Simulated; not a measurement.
## Calculated O-17 NMR of the central transition for KIO₃

Cell: a Materials Project structure (computed, not necessarily an observed phase), taken as it stands.

```
K I O
1.0
     6.27257    3.62147    5.16587
    -6.27257    3.62147    5.16587
     0.00000   -7.24294    5.16587
K I O
8 8 24
Direct
  0.49160 0.98945 0.46223
  0.98945 0.46223 0.49160
  0.46223 0.49160 0.98945
  0.99039 0.49056 0.96288
  0.49056 0.96288 0.99039
  0.96288 0.99039 0.49056
  0.48123 0.48123 0.48123
  0.98138 0.98138 0.98138
  0.22788 0.22788 0.22788
  0.72667 0.72667 0.72667
  0.22141 0.72986 0.23882
  0.72986 0.23882 0.22141
  0.23882 0.22141 0.72986
  0.22806 0.73971 0.72016
  0.73971 0.72016 0.22806
  0.72016 0.22806 0.73971
  0.02606 0.77889 0.27272
  0.77889 0.27272 0.02606
  0.27272 0.02606 0.77889
  0.27310 0.77931 0.52493
  0.77931 0.52493 0.27310
  0.52493 0.27310 0.77931
  0.21697 0.71428 0.03494
  0.71428 0.03494 0.21697
  0.03494 0.21697 0.71428
  0.21628 0.53575 0.71226
  0.53575 0.71226 0.21628
  0.71226 0.21628 0.53575
  0.21919 0.53109 0.28666
  0.53109 0.28666 0.21919
  0.28666 0.21919 0.53109
  0.02846 0.78369 0.72130
  0.78369 0.72130 0.02846
  0.72130 0.02846 0.78369
  0.71056 0.77437 0.52872
  0.77437 0.52872 0.71056
  0.52872 0.71056 0.77437
  0.20960 0.27766 0.03068
  0.27766 0.03068 0.20960
  0.03068 0.20960 0.27766
```

Atoms are numbered from 1 in the order listed; like atoms form one site, named after its first atom.

All values are calculated (DFT, r2SCAN, plane waves and PAW, scalar-relativistic, 500 eV cutoff, Γ-centred 3×3×3 k-points, Fermi–Dirac smearing 0.02 eV), not measured.

O-17 has I = 5/2 and Q = -25.58 mb (Pyykkö 2018); at 11.7 T its Larmor frequency is ν₀ = 67.6 MHz. Only the quadrupole interaction is simulated: positions count from each site's isotropic chemical shift, and J coupling is left out, as are shift anisotropy and dipolar coupling, which fast spinning averages.

Question: What does the O-17 spectrum (fast magic-angle spinning) show for each site?

Answer: 

```json
{"site": "O17", "first shell": "1 I at 1.81 Å; also 1 I at 2.64 Å, 2 K at 2.76–3.17 Å", "C_Q (MHz)": "-8.80", "η": "0.06", "P_Q (MHz)": "8.81", "δ_QIS (ppm)": "-102", "breadth (kHz)": "15.0"}
{"site": "O20", "first shell": "1 I at 1.81 Å; also 1 I at 2.63 Å, 3 K at 2.76–3.34 Å", "C_Q (MHz)": "-8.78", "η": "0.06", "P_Q (MHz)": "8.79", "δ_QIS (ppm)": "-102", "breadth (kHz)": "15.0"}
{"site": "O23", "first shell": "1 I at 1.82 Å; also 1 I at 2.81 Å, 4 K at 2.92–3.32 Å", "C_Q (MHz)": "-8.48", "η": "0.09", "P_Q (MHz)": "8.49", "δ_QIS (ppm)": "-94.7", "breadth (kHz)": "14.1"}
{"site": "O26", "first shell": "1 I at 1.82 Å; also 1 I at 2.81 Å, 4 K at 2.90–3.33 Å", "C_Q (MHz)": "-8.47", "η": "0.10", "P_Q (MHz)": "8.48", "δ_QIS (ppm)": "-94.6", "breadth (kHz)": "14.1"}
{"site": "O29", "first shell": "1 I at 1.82 Å; also 1 I at 2.75 Å, 2 K at 2.80–2.94 Å", "C_Q (MHz)": "-8.68", "η": "0.08", "P_Q (MHz)": "8.69", "δ_QIS (ppm)": "-99.3", "breadth (kHz)": "14.7"}
{"site": "O32", "first shell": "1 I at 1.82 Å; also 1 I at 2.74 Å, 2 K at 2.81–2.94 Å", "C_Q (MHz)": "-8.65", "η": "0.07", "P_Q (MHz)": "8.66", "δ_QIS (ppm)": "-98.5", "breadth (kHz)": "14.6"}
{"site": "O35", "first shell": "1 I at 1.82 Å; also 1 I at 2.73 Å, 2 K at 2.79–2.98 Å", "C_Q (MHz)": "-8.57", "η": "0.05", "P_Q (MHz)": "8.58", "δ_QIS (ppm)": "-96.7", "breadth (kHz)": "14.2"}
{"site": "O38", "first shell": "1 I at 1.81 Å; also 1 I at 2.74 Å, 2 K at 2.78–2.97 Å", "C_Q (MHz)": "-8.60", "η": "0.05", "P_Q (MHz)": "8.61", "δ_QIS (ppm)": "-97.4", "breadth (kHz)": "14.3"}
```

δ_QIS = −(ν_Q²/30ν₀²)[I(I+1) − 3/4](1 + η²/3) × 10⁶ ppm with ν_Q = 3|C_Q|/[2I(2I−1)]; it falls as 1/B₀² in ppm, and the breadth as 1/B₀ in kHz.

At O17, O20, O23, O26, O29 and O32 and others V_zz points along its bond to I (within 4°) in each case.

Without spin–orbit coupling the gradients at and beside I can be off by some per cent, at some sites by more.

The run behind this (40 atoms in its input) took 8.7 min (wall time) on one thread of Arm Neoverse V2. Launch command: `dft run input.yaml --threads 1 --pin off --max-ram 3072MiB --backend cpu --events-out ev --progress --plain --runs-dir out`. The host was shared with other jobs. The program was a development build.
